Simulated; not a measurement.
# KC8: field gradients at two levels of theory

Cell: a computed structure from the Materials Project (it need not be an observed phase).

Space group Fddd:1 (No. 70); a = 4.9558, b = 8.5821, c = 21.0638 Å.

| site | Wyckoff | site symmetry | x | y | z |
| --- | --- | --- | --- | --- | --- |
| K | 8b | 222 | 0.5000 | 0.5000 | 0.5000 |
| C3 | 32h | 1 | 0.7508 | 0.4168 | 0.3750 |
| C11 | 32h | 1 | 0.2507 | 0.4167 | 0.3738 |

One atom of each set is listed; the run and its k-mesh use a cell of 18 atoms with edges of 11.37, 10.82, 4.96 Å.

First run. Method: Kohn–Sham DFT, PBE, plane waves and PAW, scalar-relativistic, 420 eV cutoff, Γ-centred 7×7×7 k-points, Fermi–Dirac smearing 0.05 eV.

```csv
site,V_zz (10²¹ V/m²),η
K,-2.94,0.03
C3,1.36,0.10
C11,1.43,0.04
```

Second run. The same atoms and settings, except that the functional is r2SCAN, the cutoff is 500 eV and the mesh is 8×8×8.

Task: What does the second run give?

Result: 

```json
{"site": "K", "V_zz": "-3.10", "η": "0.03", "change of V_zz": "-0.16"}
{"site": "C3", "V_zz": "1.43", "η": "0.09", "change of V_zz": "+0.07"}
{"site": "C11", "V_zz": "1.55", "η": "0.04", "change of V_zz": "+0.12"}
```

The largest change of V_zz is on K, from -2.94 to -3.10. In per cent, |V_zz| changes by +5 on K (all sites that start above 2).

Of two timed runs behind this (inputs of 18 atoms), the shorter needed 41 s of wall time and the longer 1.8 min, on one thread of Intel Xeon 6975P-C (Granite Rapids). Launch command: `dft run input.yaml --threads 1 --pin off --max-ram 2560MiB --backend cpu --events-out ev --progress --plain --runs-dir out`. The hosts were shared with other jobs. The program was a development build.
